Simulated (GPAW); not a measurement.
Input of a GPAW 26.7.0 run:

File run.py:

```python
from ase.eos import EquationOfState
from ase.io import Trajectory
from ase.spacegroup import crystal
from ase.units import GPa
from gpaw import GPAW, PW

# Pd 4a
atoms = crystal(['Pd'],
                basis=[[0.0, 0.0, 0.0]],
                spacegroup=225, setting=1,  # Fm-3m
                cellpar=[3.893, 3.893, 3.893, 90.0, 90.0, 90.0],
                primitive_cell=True)

traj = Trajectory('eos.traj', 'w')
volumes, energies = [], []
for x in [0.94, 0.96, 0.98, 1.0, 1.02, 1.04, 1.06]:
    a = atoms.copy()
    a.set_cell(atoms.cell * x**(1 / 3), scale_atoms=True)
    calc = GPAW(mode=PW(600),
                xc={'name': 'BEEF-vdW', 'backend': 'libvdwxc'},
                kpts={'size': (9, 9, 9), 'gamma': True},
                occupations={'name': 'fermi-dirac', 'width': 0.05},
                nbands=17,
                convergence={'density': 1e-05, 'energy': 1e-05},
                maxiter=150,
                txt=f'eos-{x:.2f}.txt')
    a.calc = calc
    energies.append(a.get_potential_energy(force_consistent=True))
    volumes.append(a.get_volume())
    calc.write(f'eos-{x:.2f}.gpw')
    traj.write(a)
    print(f'{x:.2f} {volumes[-1]:10.4f} A^3 {energies[-1]:14.6f} eV', flush=True)

v0, e0, B = EquationOfState(volumes, energies, eos='birchmurnaghan').fit()
print(f'V0 = {v0:.4f} A^3, E0 = {e0:.6f} eV, B0 = {B / GPa:.2f} GPa')
```

Potentials or basis: GPAW PAW data sets (gpaw-data 1.2.1), pw.

Run with:

```console
$ OMP_NUM_THREADS=1 python run.py
```

**Question.** What does it give for the bulk modulus?

**Answer.** 127 GPa (rough).

**Question.** What does it give for the equilibrium volume?

**Answer.** 16.12 Å³/atom (rough: see the caveat).

Energy against volume, from the lowest point:
```csv
volume (Å³/atom),energy (meV/atom)
13.865,173.77
14.160,123.14
14.455,82.67
14.750,51.14
15.045,27.47
15.340,10.70
15.635,0.00
```

Caveat: the minimum lies near or beyond the end of the volumes run; the PAW data sets were made with another functional, which shifts forces and pressure a little.

Run time: the BEEF-vdW equation of state behind this needed 50 s on one thread of Arm Neoverse V1. The host was shared with other jobs, which can slow a run.
